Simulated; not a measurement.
## AlCl₃ (C2/m), a vibration from a frozen displacement

All numbers below come from an electronic-structure code, DFT PBE+D3(BJ), scalar-relativistic, plane waves, PAW. The runs took a 420 eV cutoff, a Γ-centred 6×6×4 mesh and Gaussian smearing (0.05 eV). No spin polarisation. Energies are free energies at this smearing, counted from the undisturbed cell; pressure is positive in compression.

The undisturbed cell (relaxed at this level; it needn't be the usual structure):

```
Al Cl
1.0
     2.97067   -5.14243    0.00049
     2.97067    5.14243    0.00049
    -1.93327    0.00000    5.88348
Al Cl
2 6
Direct
  0.83343 0.16657 0.00000
  0.16657 0.83343 0.00000
  0.06991 0.42661 0.77422
  0.57339 0.93009 0.22578
  0.93009 0.57339 0.22578
  0.42661 0.06991 0.77422
  0.21588 0.21588 0.22760
  0.78412 0.78412 0.77240
```

Every Al atom is moved by x along the Cartesian unit vector (0.454, 0.684, 0.570); the cell and all other atoms stay fixed. The cell's volume is 179.77 Å³; the moved atoms weigh 53.963 u together and the others 212.700 u. Some rows repeat others by symmetry and weren't run.

```csv
x (Å),ΔE (meV/cell),total force on the moved atoms along the move (eV/Å),pressure (GPa)
-0.1000,97.14,1.9791,0.2451
-0.0875,74.04,1.7168,0.1874
-0.0750,54.19,1.4605,0.1377
-0.0625,37.51,1.2093,0.0958
-0.0500,23.94,0.9623,0.0616
-0.0375,13.44,0.7187,0.0352
-0.0250,5.96,0.4777,0.0161
-0.0125,1.49,0.2385,0.0048
0.0000,0.00,0.0000,0.0011
0.0125,1.49,-0.2385,0.0048
0.0250,5.96,-0.4777,0.0161
0.0375,13.44,-0.7187,0.0352
0.0500,23.94,-0.9623,0.0616
0.0625,37.51,-1.2093,0.0958
0.0750,54.19,-1.4605,0.1377
0.0875,74.04,-1.7168,0.1874
0.1000,97.14,-1.9791,0.2451
```

Question: What frequency belongs to this motion?

Answer: The force constant is k = −dF/dx = 19.079 eV/Å², from the parabola through x = -0.0125, 0 and 0.0125. In every cell the moved atoms swing against the rest, so the mass is μ = m₁m₂/(m₁ + m₂) = 43.043 u, and ν̃ = 521.5 cm⁻¹ × √(|k|/μ) = 347 cm⁻¹. The pattern needn't be a normal mode: ν̃² is then a weighted mean of the squared nonzero frequencies at the zone centre of this cell, taken without macroscopic field, so it lies between the lowest and the highest of them.

Question: How far does the harmonic law reach?

Answer: At x = -0.100 Å, kx²/2 = 95.39 meV against the computed 97.14 meV (+1.8 %): the well is still close to harmonic there.

Question: The pressure changes with x². What does that say about the frequency under compression?

Answer: With E = k(V)x²/2, k ∝ V^(−2γ) and x scaling with the cell as V^(1/3), P − P0 = −∂E/∂V = (2γ − 2/3) ΔE/V. At x = 0.0250 Å, V(P − P0) = 179.77 × 0.01506 / 160.2 eV = 16.89 meV and ΔE = 5.96 meV, so γ = 1/3 + V(P − P0)/(2ΔE) = 1.75. This is the Grüneisen parameter of the motion under uniform scaling of the cell: shrinking the cell evenly by 1 % in volume raises the frequency by about 1.75 %.

Cost: 9 runs of about 4.1 core-minutes in all, on Arm Neoverse V2 (shared hosts).